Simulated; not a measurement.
# BiBrO (P4/nmm): reference runs

Reference runs on BiBrO: the cell as given and a disturbed copy.

Program: an electronic-structure code. These are calculated values, not measurements. Logs are shortened: lines on timing, memory, paths and dates and some standing lists are left out, and cuts for length are marked.

### 1 Starting point

Symmetry: P4/nmm, No. 129, tetragonal system. The conventional cell has a = 3.916 Å, b = 3.916 Å, c = 8.077 Å, α = 90.00°, β = 90.00°, γ = 90.00°. Bi (site symmetry 4mm) is surrounded by 4 O at 2.32 Å. Br (site symmetry 4mm) has 4 Bi at 3.18 Å and 4 O at 3.42 Å as nearest neighbours. O (site symmetry -4m2) is surrounded by 4 Bi at 2.32 Å.

### 2 Single point, PBEsol

Input file input.yaml:

```yaml
crystal:
  lattice:
    - [3.916, 0.0, 0.0]
    - [0.0, 3.916, 0.0]
    - [0.0, 0.0, 8.077]
  atoms:
    - { symbol: Bi, position: [0.5, 0.0, 0.846] }
    - { symbol: Bi, position: [0.0, 0.5, 0.154] }
    - { symbol: Br, position: [0.5, 0.0, 0.347] }
    - { symbol: Br, position: [0.0, 0.5, 0.653] }
    - { symbol: O, position: [0.5, 0.5, 0.0] }
    - { symbol: O, position: [0.0, 0.0, 0.0] }
kpoints:
  mp_grid: { grid: [7, 7, 4] }
scf:
  occupations: { method: fermi_dirac, width: 0.05 }
hamiltonian:
  xc: pbesol
  pseudopotentials: { kind: all_electron, lapw: { basis_error: 0.001 } }
output:
  forces: true
  stress: true
  eigenvalues: true
  populations: true
```

Potentials or basis: all-electron LAPW, scalar-relativistic.

Command:

```console
> dft run input.yaml --threads 4 --pin off --max-ram 12288MiB --backend cpu --events-out ev --progress --plain --runs-dir out
```

The program printed:

```text
Warning: RAYON_NUM_THREADS=4 ignored (pool sized by the plan → 4); use --threads N
Bi: projections on atomic orbitals take those of the free atom 1s2 2s2 2p6 3s2 3p6 3d10 4s2 4p6 4d10 4f14 5s2 5p6 5d10 6s2 6p3, of charge +0.00 (hamiltonian.pseudopotentials.projection_atoms)
Br: projections on atomic orbitals take those of the free atom 1s2 2s2 2p6 3s2 3p6 3d10 4s2 4p5, of charge +0.00 (hamiltonian.pseudopotentials.projection_atoms)
O: projections on atomic orbitals take those of the free atom 1s2 2s2 2p4, of charge +0.00 (hamiltonian.pseudopotentials.projection_atoms)
LAPW: plane waves up to 9.176 Å⁻¹, error target 1.0e-3 eV per atom; small_component_spin mean_spin; O in spheres of 1.022 Å, 8 of its electrons in bands, Dirac shells []; Br in spheres of 1.298 Å, 25 of its electrons in bands, Dirac shells []; Bi in spheres of 1.298 Å, 47 of its electrons in bands, Dirac shells [] (how accurate: hamiltonian.pseudopotentials.lapw.basis_error, Limitations)
Engine: dft, aarch64-unknown-linux-gnu
Pseudopotentials: kind: all_electron
Pseudopotential: Bi, LAPW, valence charge 47, lapw/all_electron/scalar/gaussian/Bi, Koelling and Harmon's equation, gaussian nucleus
Pseudopotential: Br, LAPW, valence charge 25, lapw/all_electron/scalar/gaussian/Br, Koelling and Harmon's equation, gaussian nucleus
Pseudopotential: O, LAPW, valence charge 8, lapw/all_electron/scalar/gaussian/O, Koelling and Harmon's equation, gaussian nucleus
Functional definition: PBEsol
  exchange = pbesol_x
  correlation = pbesol_c
Crystal: 6 atoms, lattice volume = 123.861 Å³
Basis set: ecut = 320.79196851417487 eV, 1611 PW (Γ), exchange–correlation at level 2
Bands: 96, of which v1, the nominal top of the filled ones, is band 80 counted from 1 (79 counted from 0)
Symmetry: 16 space group operations
Space group: P4/nmm (ITA 129), of the structure as read, at distance tolerance 5.0e-5 Å
k-points: 30 of 196
Non-local potential: Bi, projectors of the file, none
Non-local potential: Br, projectors of the file, none
Non-local potential: O, projectors of the file, none
Initial density: superposition of atomic densities (chi_scale 0.1, normalization cell, long waves 3 % of neutral atoms (reshape's long-wave potential 1.03 eV rms, cloud 2.68 Å wide))
Initial wavefunctions: plane waves of lowest kinetic energy (no species holds an atomic orbital)
Functional: x = pbesol(κ = 0.804, μ = 0.12345679012345678), c = pbesol(β = 0.046)
iter 1 solved again at ethr=5.29e-3 eV; its pass at ethr=1.00e-1 eV (dr2=8.46e0 eV) is discarded
SCF iter   1: F=—  HF=-1316949.431217 eV  |F-HF|=—  |Δ(HF+E_count)|=         —  Δρ=6.69e-2  dr2=8.46e0  ethr=5.29e-3  ⟨swp⟩=2.0  Hψ=17573  notcnv=0
preconditioner: auto → Resta (q_TF=auto, 2.847 Å⁻¹)  ε∞=2.5  [insulator: Δε(μ)=2.784 eV  Ē_g=20.358 eV  σ=0.050 eV  W_gap=1.00  n_scr=54 (ndim 8)  ℏωp=25.0 eV  f_vac=0.161  D(μ)=0.00/eV (n_scr^D=0)  ε∞_Penn≈2.5]
SCF iter   2: F=—  HF=-1316946.799098 eV  |F-HF|=—  |Δ(HF+E_count)|=    2.63e0  Δρ=2.62e-2  dr2=2.98e0  ethr=5.29e-3  ⟨swp⟩=3.0  Hψ=8186  notcnv=0
SCF iter   3: F=—  HF=-1316945.550385 eV  |F-HF|=—  |Δ(HF+E_count)|=    1.25e0  Δρ=1.93e-2  dr2=7.59e-1  ethr=1.86e-3  ⟨swp⟩=3.0  Hψ=8647  notcnv=0
SCF iter   4: F=—  HF=-1316945.399318 eV  |F-HF|=—  |Δ(HF+E_count)|=         —  Δρ=6.65e-3  dr2=9.44e-2  ethr=4.74e-4  ⟨swp⟩=2.0  Hψ=8411  notcnv=0
the basis was enlarged: its passes take 524.1 KiB over the memory plan, 4 of 4 planned eigensolver slots
iter 5 solved again at ethr=2.41e-6 eV; its pass at ethr=5.90e-5 eV (dr2=3.86e-3 eV) is discarded
SCF iter   5: F=—  HF=-1316945.390203 eV  |F-HF|=—  |Δ(HF+E_count)|=   9.11e-3  Δρ=1.44e-3  dr2=3.86e-3  ethr=2.41e-6  ⟨swp⟩=2.0  Hψ=14489  notcnv=0
SCF iter   6: F=—  HF=-1316945.389098 eV  |F-HF|=—  |Δ(HF+E_count)|=   1.11e-3  Δρ=3.19e-4  dr2=1.84e-4  ethr=2.41e-6  ⟨swp⟩=3.0  Hψ=8334  notcnv=0
SCF iter   7: F=—  HF=-1316945.388938 eV  |F-HF|=—  |Δ(HF+E_count)|=   1.59e-4  Δρ=1.90e-4  dr2=8.78e-5  ethr=1.15e-7  ⟨swp⟩=2.7  Hψ=8322  notcnv=0
SCF iter   8: F=—  HF=-1316945.388927 eV  |F-HF|=—  |Δ(HF+E_count)|=   1.11e-5  Δρ=5.30e-5  dr2=5.92e-6  ethr=5.49e-8  ⟨swp⟩=2.0  Hψ=8280  notcnv=0
SCF iter   9: F=—  HF=-1316945.388929 eV  |F-HF|=—  |Δ(HF+E_count)|=   1.64e-6  Δρ=1.81e-5  dr2=8.57e-7  ethr=3.70e-9  ⟨swp⟩=3.0  Hψ=8534  notcnv=0
SCF iter  10: F=-1316945.388929 eV  HF=-1316945.388929 eV  |F-HF|=5.36e-8  |Δ(HF+E_count)|=   1.63e-7  Δρ=5.45e-6  dr2=7.79e-8  ethr=5.36e-10  ⟨swp⟩=2.0  Hψ=8280  notcnv=0
SCF 1 converged in 10 iterations: F = -1316945.388929 eV  dr2 = 7.79e-8
SCF converged after 10 iterations
Free energy (F): -1316945.388929 eV
Harris-Foulkes:  -1316945.388929 eV  (|F-HF|=5.36e-8)
Internal energy: -1316945.388929 eV  (E = F + TS)
E sigma→0 (E₀):  -1316945.388929 eV
Fermi energy:    11.694057 eV
--- Per-component energies (eV) ---
  E_band       = -19362.243094
  E_kinetic    = 1504959.424270
  E_xc         = -26679.504633
  E_electrostatic = -2795225.308566  (all electrons and nuclei)
  E_smearing   = -0.000000  (= −TS)
  E_closure    = 0.000000  (closes the sum)
  E_atoms      = -1316915.664791  (free atoms, spherical and without spin; not in F)
  Σ components = -1316945.388929   (vs F -1316945.388929, Δ=0.00e0)
  Basis errors (estimates in eV, not in F): energy 3.8e-4 per atom: plane waves 3.0e-4 (1.7e-4 summed), levels above the bands 2.2e-104, relativity 4.9e-8, radial functions 7.9e-5, core shells 2.6e-8; eigenvalues (radial functions only) 2.6e-5; not estimated: angular momenta, meshes, grids; target (lapw.basis_error) 1.0e-3; muffin-tin radii O 1.022 Å, Br 1.298 Å, Bi 1.298 Å
--- Forces (eV/Å), atoms counted from 1 ---
  atom   1  Bi     0.00000000     0.00000000    -0.15758685
  atom   2  Bi    -0.00000000     0.00000000     0.15758685
  atom   3  Br     0.00000000     0.00000000    -0.13705501
  atom   4  Br     0.00000000     0.00000000     0.13705501
  atom   5  O     -0.00000000     0.00000000    -0.00000000
  atom   6  O      0.00000000     0.00000000     0.00000000
  max |Σ_I F_I| component: 5.42e-20 eV/Å
--- Stress (GPa, compression-positive) ---
       -0.103564       0.000000      -0.000000
        0.000000      -0.103564      -0.000000
       -0.000000      -0.000000       0.207244
  P = ⅓ Tr σ = 0.0000 GPa (0.000 kbar)
--- Band table (eV; the first three rows and the last of 30) ---
  k-point 0: bands = ["-492.4939", "-492.4939", "-413.4463", "-413.4463", "-413.4421", "-413.4421", "-413.4405", "-413.4405", "-413.4386", "-413.4386", "-413.4386", "-413.4386", "-219.4305", "-219.4305", "-155.0600", "-155.0600", "-155.0600", "-155.0600", "-155.0386", "-155.0386", "-141.7124", "-141.7123", "-136.8619", "-136.8619", "-136.8619", "-136.8619", "-136.8581", "-136.8581", "-136.8575", "-136.8575", "-136.8566", "-136.8566", "-136.8566", "-136.8566", "-136.8551", "-136.8551", "-79.9361", "-79.9359", "-79.9230", "-79.9230", "-79.9228", "-79.9228", "-48.5899", "-48.5899", "-48.5892", "-48.5892", "-48.5736", "-48.5736", "-48.5735", "-48.5735", "-48.5681", "-48.5680", "-11.5805", "-11.3784", "-11.3784", "-11.3675", "-11.3645", "-11.3304", "-11.3140", "-11.3054", "-11.3054", "-11.2845", "-8.0558", "-5.4928", "-3.0995", "-2.8813", "0.9901", "3.3108", "5.7797", "5.7797", "8.6068", "8.7591", "8.7591", "8.8439", "9.4458", "9.5222", "9.5222", "9.7924", "9.7924", "9.8738", "12.8839", "13.8208", "15.4943", "15.4943", "17.1803", "17.1803", "17.3415", "18.5808", "18.7773", "19.5950", "22.5932", "22.5932", "23.0559", "23.0911", "23.5243", "24.2196"]
  k-point 1: bands = ["-492.4939", "-492.4939", "-413.4463", "-413.4463", "-413.4421", "-413.4421", "-413.4405", "-413.4405", "-413.4386", "-413.4386", "-413.4386", "-413.4386", "-219.4305", "-219.4305", "-155.0600", "-155.0600", "-155.0600", "-155.0600", "-155.0386", "-155.0386", "-141.7124", "-141.7123", "-136.8619", "-136.8619", "-136.8619", "-136.8619", "-136.8581", "-136.8581", "-136.8575", "-136.8575", "-136.8566", "-136.8566", "-136.8566", "-136.8566", "-136.8551", "-136.8551", "-79.9361", "-79.9359", "-79.9230", "-79.9230", "-79.9228", "-79.9228", "-48.5899", "-48.5899", "-48.5892", "-48.5892", "-48.5736", "-48.5736", "-48.5735", "-48.5735", "-48.5681", "-48.5680", "-11.5804", "-11.3784", "-11.3784", "-11.3675", "-11.3644", "-11.3304", "-11.3140", "-11.3054", "-11.3054", "-11.2845", "-8.0552", "-5.4928", "-3.2027", "-2.7659", "0.9834", "3.2864", "5.7848", "5.7848", "8.6065", "8.7097", "8.7298", "8.7298", "9.3903", "9.3903", "9.5413", "9.9772", "9.9772", "10.1472", "12.7548", "13.4562", "15.4055", "15.4055", "17.2203", "17.2203", "17.4696", "18.5406", "19.0624", "20.2335", "22.1187", "22.6892", "22.6892", "23.1729", "23.7968", "23.9361"]
  k-point 2: bands = ["-492.4939", "-492.4939", "-413.4463", "-413.4463", "-413.4421", "-413.4421", "-413.4405", "-413.4405", "-413.4386", "-413.4386", "-413.4386", "-413.4386", "-219.4305", "-219.4305", "-155.0600", "-155.0600", "-155.0600", "-155.0600", "-155.0386", "-155.0386", "-141.7124", "-141.7123", "-136.8619", "-136.8619", "-136.8619", "-136.8619", "-136.8581", "-136.8581", "-136.8575", "-136.8575", "-136.8566", "-136.8566", "-136.8566", "-136.8566", "-136.8551", "-136.8551", "-79.9361", "-79.9359", "-79.9230", "-79.9230", "-79.9228", "-79.9228", "-48.5899", "-48.5899", "-48.5892", "-48.5892", "-48.5736", "-48.5736", "-48.5735", "-48.5735", "-48.5681", "-48.5680", "-11.5804", "-11.3783", "-11.3783", "-11.3675", "-11.3644", "-11.3304", "-11.3140", "-11.3054", "-11.3054", "-11.2845", "-8.0545", "-5.4928", "-3.2677", "-2.6886", "0.9765", "3.2622", "5.7900", "5.7900", "8.6062", "8.6103", "8.6990", "8.6990", "9.3210", "9.3210", "9.6401", "10.1017", "10.1017", "10.4142", "12.6864", "13.0249", "15.3201", "15.3201", "17.2563", "17.2563", "17.6768", "18.2347", "20.1586", "20.3986", "21.5511", "22.7955", "22.7955", "22.8283", "23.4103", "23.4178"]
  k-point 29: bands = ["-492.4939", "-492.4939", "-413.4463", "-413.4463", "-413.4421", "-413.4421", "-413.4405", "-413.4405", "-413.4386", "-413.4386", "-413.4386", "-413.4386", "-219.4305", "-219.4305", "-155.0600", "-155.0600", "-155.0600", "-155.0600", "-155.0386", "-155.0386", "-141.7123", "-141.7123", "-136.8619", "-136.8619", "-136.8619", "-136.8619", "-136.8581", "-136.8581", "-136.8575", "-136.8575", "-136.8566", "-136.8566", "-136.8566", "-136.8566", "-136.8551", "-136.8551", "-79.9360", "-79.9360", "-79.9231", "-79.9231", "-79.9229", "-79.9229", "-48.5899", "-48.5899", "-48.5891", "-48.5891", "-48.5736", "-48.5736", "-48.5735", "-48.5735", "-48.5680", "-48.5680", "-11.5648", "-11.5563", "-11.3494", "-11.3466", "-11.3064", "-11.3049", "-11.3041", "-11.3034", "-11.3018", "-11.2972", "-6.4191", "-6.2698", "-2.4634", "-2.4342", "0.4513", "0.6068", "5.7535", "5.9832", "7.1292", "7.7122", "8.1940", "8.5011", "8.5647", "8.6869", "9.4284", "9.5313", "9.5946", "9.6005", "14.1751", "14.7127", "15.7560", "16.1585", "16.2456", "16.4201", "20.1755", "20.5474", "21.2431", "21.3603", "21.7856", "22.3039", "23.1182", "23.4572", "24.7563", "25.2987"]
--- Löwdin populations: 6 sites ---
  site symbol       q [e]
     0     Bi     81.7705
     1     Bi     81.7705
     2     Br     35.3524
     3     Br     35.3524
     4      O      8.7582
     5      O      8.7582
  spilling = 0.000944 (of n_electrons = 252.000000)
```

It took 35 s on 4 threads of Arm Neoverse V1, shared host; peak memory 1.1 GiB.

What came out:

```
Free energy            : -1316945.3889 eV
Pressure               : 0.0 GPa
Largest force          : 0.158 eV/Å
Band gap on the k mesh : 2.08 eV, indirect (least direct gap 2.27 eV)
Loewdin charges        : Bi +1.23; Br -0.35; O -0.76 e
```

Forces in eV/Å, atoms in the order of the input:
```
Bi   0.000  0.000 -0.158
Bi   0.000  0.000  0.158
Br   0.000  0.000 -0.137
Br   0.000  0.000  0.137
O    0.000  0.000  0.000
O    0.000  0.000  0.000
```

Stress tensor (GPa, compression positive):
```
-0.10  0.00  0.00
 0.00 -0.10  0.00
 0.00  0.00  0.21
```

Caveat: spin-orbit coupling is left out, which as a rule narrows the gap of such compounds by several tenths of an eV; an odd mesh through Γ misses points on the zone boundary, where band edges often lie.

### 3 Single point, PBEsol (atoms moved at random, drawn with an rms of 0.05 Å)

Input file input.yaml:

```yaml
crystal:
  lattice:
    - [3.916, 0.0, 0.0]
    - [0.0, 3.916, 0.0]
    - [0.0, 0.0, 8.077]
  atoms:
    - { symbol: Bi, position: [0.498945, -0.001646, 0.839579] }
    - { symbol: Bi, position: [0.009309, 0.502605, 0.149458] }
    - { symbol: Br, position: [0.513071, -0.002303, 0.346012] }
    - { symbol: Br, position: [0.001209, 0.495859, 0.652511] }
    - { symbol: O, position: [0.501326, 0.502817, -0.005289] }
    - { symbol: O, position: [0.018116, 0.003909, -0.000453] }
kpoints:
  mp_grid: { grid: [7, 7, 4] }
scf:
  occupations: { method: fermi_dirac, width: 0.05 }
hamiltonian:
  xc: pbesol
  pseudopotentials: { kind: all_electron, lapw: { basis_error: 0.001 } }
output:
  forces: true
  stress: true
  eigenvalues: true
  populations: true
```

Potentials or basis: all-electron LAPW, scalar-relativistic.

Command:

```console
> dft run input.yaml --threads 4 --pin off --max-ram 12288MiB --backend cpu --events-out ev --progress --plain --runs-dir out
```

It took 4.5 min on 4 threads of Arm Neoverse V1, shared host; peak memory 2.1 GiB.

Results (log left out):

```yaml
Free_energy: -1316945.3650 eV
Pressure: -0.1 GPa
Largest_force: 0.495 eV/Å
Band_gap_on_the_k_mesh: 2.08 eV, indirect (least direct gap 2.28 eV)
Loewdin_charges: Bi +1.22, +1.24; Br -0.37, -0.34; O -0.76 e
```

Forces on the atoms (eV/Å):
```
Bi   0.108  0.059  0.143
Bi  -0.039  0.008  0.234
Br  -0.064  0.028 -0.155
Br   0.098  0.046  0.056
O    0.301 -0.053 -0.003
O   -0.403 -0.088 -0.273
```

Stress tensor (GPa, compression positive):
```
-0.32 -0.01 -0.70
-0.01  0.10 -0.13
-0.70 -0.13  0.01
```

Levels at points of the mesh, in eV from the valence-band top:
| k point | band 78 | band 79 | band 80 | band 81 | band 82 | band 83 |
| --- | --- | --- | --- | --- | --- | --- |
| (0.00, 0.00, 0.00) | -0.82 | -0.79 | -0.70 | 2.29 | 3.21 | 4.85 |
| (0.00, 0.00, -0.50) | -0.52 | -0.52 | -0.20 | 2.08 | 2.44 | 4.67 |

Caveat: spin-orbit coupling is left out, which as a rule narrows the gap of such compounds by several tenths of an eV; an odd mesh through Γ misses points on the zone boundary, where band edges often lie.
